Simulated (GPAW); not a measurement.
Runs of GPAW 26.7.0 on CoO. Symmetry: Fm-3m, No. 225, cubic system. The conventional cell has a = 4.263 Å, b = 4.263 Å, c = 4.263 Å, α = 90.00°, β = 90.00°, γ = 90.00°. Co (site symmetry m-3m) has 6 O at 2.13 Å as nearest neighbours. O (site symmetry m-3m) has 6 Co at 2.13 Å as nearest neighbours. 

```tsv
task	level	potentials or basis	cell	k mesh	cutoff (eV)	optimizer	fmax	max steps	convergence	lines	gap on the mesh (eV)	pressure (GPa)	moment (μB)	relaxed volume (Å³/atom)
relaxation of cell and atoms	PBEsol	PAW data sets generated in the run's folder for this functional, pw	relaxed	9 × 9 × 9	800	BFGS	0.02 eV/Å	60	density=1e-05 forces=0.0001	-	none	0.3	2.76	(b)
magnons	LDA	the program's PAW data sets (release 1.2.1) made for this functional, pw	Fm-3m, 9.49 Å³/atom	9 × 9 × 9	600	-	-	-	-	2	none	-	2.78	-
magnons	LDA	the program's PAW data sets (release 1.2.1) made for this functional, pw	Fm-3m, 9.3 Å³/atom	9 × 9 × 9	600	-	-	-	-	2	none	-	2.73	-
relaxation of cell and atoms	PBEsol+D3(BJ)	PAW data sets generated in the run's folder for this functional, pw	relaxed	9 × 9 × 9	800	BFGS	0.02 eV/Å	60	density=1e-05 forces=0.0001	-	none	0.0	2.73	(a)
relaxation of cell and atoms	PBEsol+D3	PAW data sets generated in the run's folder for this functional, pw	relaxed	9 × 9 × 9	800	BFGS	0.02 eV/Å	60	density=1e-05 forces=0.0001	-	none	-0.1	2.93	9.60
relaxation of cell and atoms	PBEsol+D3(BJ)+ATM	PAW data sets generated in the run's folder for this functional, pw	relaxed	9 × 9 × 9	800	BFGS	0.02 eV/Å	60	density=1e-05 forces=0.0001	-	none	-0.1	2.93	9.61
single point	PBEsol	PAW data sets generated in the run's folder for this functional, pw	atoms moved at random, drawn with an rms of 0.05 Å	11 × 11 × 11	800	-	-	-	-	-	none	-9.8	2.96	-
```

Alike in all rows: spin collinear, ferromagnetic start; smearing fermi-dirac 0.05 eV.

Problem. Estimate the missing entries.

Solution. (a) 8.95; (b) 9.09.

Caveats: a cell with one magnetic atom can't hold antiferromagnetic order, which such compounds often take; semilocal functionals often make such compounds metallic where correlation or magnetic order opens a gap, which also shifts bond lengths; each step starts from the last one's moments, so a moment once lost doesn't come back (some runs); the real-space grid changes only in steps as the cell moves (some runs); pairwise dispersion overbinds metals, which lowers pressure and volume (some runs); the number of bands moves the energies at small q by some ten meV (some runs); the exchange constants hang on this mesh and on the site radius (some runs).

A gap of «none» marks a metal or a gap under the smearing width.

Timing: 7 timed runs behind this (inputs of 2 atoms) took 61 s to 2.8 min of wall time each (median 1.8 min), on 1 to 4 threads or MPI ranks of AMD EPYC 7R43 (Zen 3) or Arm Neoverse V2. For example: PBEsol cell relaxation, 61 s on one thread; PBEsol single point, 88 s on 4 MPI ranks; PBEsol+D3 cell relaxation, 97 s on one thread; PBEsol+D3(BJ) cell relaxation, 2.8 min on one thread. The times give a sense of scale, and aren't a controlled comparison. The hosts were shared with other jobs.
